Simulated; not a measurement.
## BaF2: a film clamped to a substrate

All numbers below come from DFT r2SCAN, scalar-relativistic, plane waves, PAW. The runs took a 500 eV cutoff, a Γ-centred 6×6×6 mesh and Gaussian smearing (0.05 eV). No spin polarisation. Energies are free energies at this smearing, counted from the undisturbed cell; pressure is positive in compression.

Zero of the scan (as given, not relaxed at this level; it stands at -0.2 GPa):

```
Ba F
1.0
     0.00000    3.10005    3.10005
     3.10005    0.00000    3.10005
     3.10005    3.10005    0.00000
Ba F
1 2
Direct
  0.00000 0.00000 0.00000
  0.25000 0.25000 0.25000
  0.75000 0.75000 0.75000
```

The cell (3 atoms, V0 = 59.58 Å³) is strained by p along both x and y and by q along z, fractional coordinates fixed. τp = (1/V0) ∂E/∂p = (σxx + σyy)(1 + p)(1 + q) and τq = (1/V0) ∂E/∂q = σzz(1 + p)², with tension positive.

```csv
p,q,ΔE (meV/atom),τp (GPa),τq (GPa)
0.000,0.000,0.00,0.31,0.16
-0.040,0.000,28.30,-12.28,-4.13
0.040,0.000,26.46,9.91,3.03
0.000,-0.040,8.85,-3.57,-3.80
0.000,0.040,9.71,3.48,3.70
```

Question: Get the second derivatives of the energy density.

Answer: Central differences give A = ∂τp/∂p = 277 GPa (C11 + C22 + 2 C12), C = ∂τq/∂q = 94 GPa (C33) and the cross term B = ∂τq/∂p = 90 GPa (C13 + C23); ∂τp/∂q = 88 GPa must equal B, and any difference shows higher-order terms. Steps this large leave an error of some per cent of A or C in all of these, which can swamp a small B. The ions are clamped. In a cubic crystal C11 = C = 94, C12 = B/2 = 45 GPa and A should be 2(C11 + C12) = 277 GPa; the bulk modulus is (C11 + 2 C12)/3 = 61 GPa.

Question: A film of this crystal grows with z along the normal on a substrate that imposes p. How does its thickness respond, and what does the misfit cost?

Answer: Count p and q from the stress-free cell. A free surface needs τq = 0, so q = −(B/C) p = -0.96 p. The energy density left is (A − B²/C) p²/2 = M p², with the biaxial modulus M = 96 GPa; a misfit of 1 % costs 1.19 meV/atom, against 1.72 meV/atom if the thickness were held.

Run times: 25 of the runs behind this (r2SCAN single point; inputs of 3 atoms) took 3.1 to 7.2 s of wall time each (median 5.6 s), on one thread of Arm Neoverse V1. Launch command: `dft run input.yaml --threads 1 --pin off --max-ram 2560MiB --backend cpu --events-out ev --progress --plain --runs-dir out`. The hosts were shared with other jobs. The program was a development build.
